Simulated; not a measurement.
# Straining ZrN

Level of theory: DFT PBEsol, scalar-relativistic, plane waves, PAW. (420 eV cutoff, 18×18×10 k-mesh, Gaussian smearing of 0.10 eV, no spin polarisation)

Starting point, cell and atoms relaxed:

```
CELL_PARAMETERS angstrom
3.16341 0.00000 0.00000
-1.58171 2.73960 0.00000
0.00000 0.00000 5.43955
ATOMIC_POSITIONS crystal
Zr 0.33333 0.66667 0.25000
Zr 0.66667 0.33333 0.75000
N 0.00000 0.00000 0.00000
N 0.00000 0.00000 0.50000
```

Deformation: all cell vectors scaled alike, the atoms relaxed, all within the symmetry that the strain leaves. Energies are extrapolated to zero smearing. On this cell's mesh the reference holds a stress of up to 0.11 GPa.

```
strain (%)  ΔE (meV/atom) a (Å) b (Å) c (Å)
      -4.5          205.5  3.021  3.021  5.195
      -3.0           86.9  3.069  3.069  5.276
      -1.5           20.7  3.116  3.116  5.358
      +0.0            0.0  3.163  3.163  5.440
      +1.5           18.8  3.211  3.211  5.521
      +3.0           71.8  3.258  3.258  5.603
      +4.5          154.0  3.306  3.306  5.684
```

(1) What stiffness (1/V) d²E/dε² at zero strain does a cubic fit over all points give?

Answers

(1) A cubic fit gives (1/V) d²E/dε² = 2416 GPa at zero strain (nine times the bulk modulus at fixed shape).

This form isn't the usual stable structure of the compound.

Time and hardware: 7 of the runs behind this (PBEsol single point; inputs of 4 atoms) needed 7.1 to 12 s of wall time each (median 8.1 s), on one thread of Arm Neoverse V1 or Arm Neoverse V2. Launch command: `dft run input.yaml --threads 1 --pin off --max-ram 2560MiB --backend cpu --events-out ev --progress --plain --runs-dir out`. The hosts were shared, so the times are rough. The program was a development build.
